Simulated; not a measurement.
**Clamped-ion strain scan in HCl**

The calculation used an electronic-structure code, DFT LDA, scalar-relativistic, plane waves, PAW. Cutoff 420 eV, Γ-centred 6×6×4 k-points, Gaussian smearing of 0.05 eV. No spin polarisation. Energies are free energies at this smearing, counted from the undisturbed cell; pressure is positive in compression.

Zero of the scan (as given, not relaxed at this level; it stands at 2.0 GPa, and it needn't be the usual structure):

```
CELL_PARAMETERS angstrom
2.91250 -2.52650 0.00000
2.91250 2.52650 0.00000
0.00000 0.00000 5.37300
ATOMIC_POSITIONS crystal
H 0.91900 0.08100 0.83000
H 0.08100 0.91900 0.33000
Cl 0.75000 0.25000 0.00000
Cl 0.25000 0.75000 0.50000
```

The cell holds molecules and no dispersion correction was added, so their binding is poorly described.

The cell is strained by ε times the Voigt pattern (0, 1, 0, 0, 0, 0) (xx, yy, zz, yz, xz, xy; engineering shear) with fractional coordinates fixed.

```
      ε  ΔE (meV/atom)
-0.1500          145.7
-0.1125           91.8
-0.0750           50.0
-0.0375           19.6
 0.0000            0.0
 0.0375           -9.5
 0.0750           -9.8
 0.1125           -1.5
 0.1312            5.5
 0.1500           14.5
```

Question: Predict the pressure (GPa) at each point.

Answer:
| ε | pressure (GPa) |
| --- | --- |
| -0.1500 | 10.8 |
| -0.1125 | 8.1 |
| -0.0750 | 5.7 |
| -0.0375 | 3.7 |
| 0.0000 | 2.0 |
| 0.0375 | 0.5 |
| 0.0750 | -0.8 |
| 0.1125 | -1.9 |
| 0.1312 | -2.4 |
| 0.1500 | -2.8 |

Run times: 10 of the runs behind this (LDA single point; inputs of 4 atoms) needed 2.5 to 5.2 s of wall time each (median 3.6 s), on one thread (processor not recorded). Launch command: `dft run input.yaml --threads 1 --pin off --max-ram 1228MiB --backend cpu --events-out ev --progress --plain --runs-dir out`. The program was a development build.
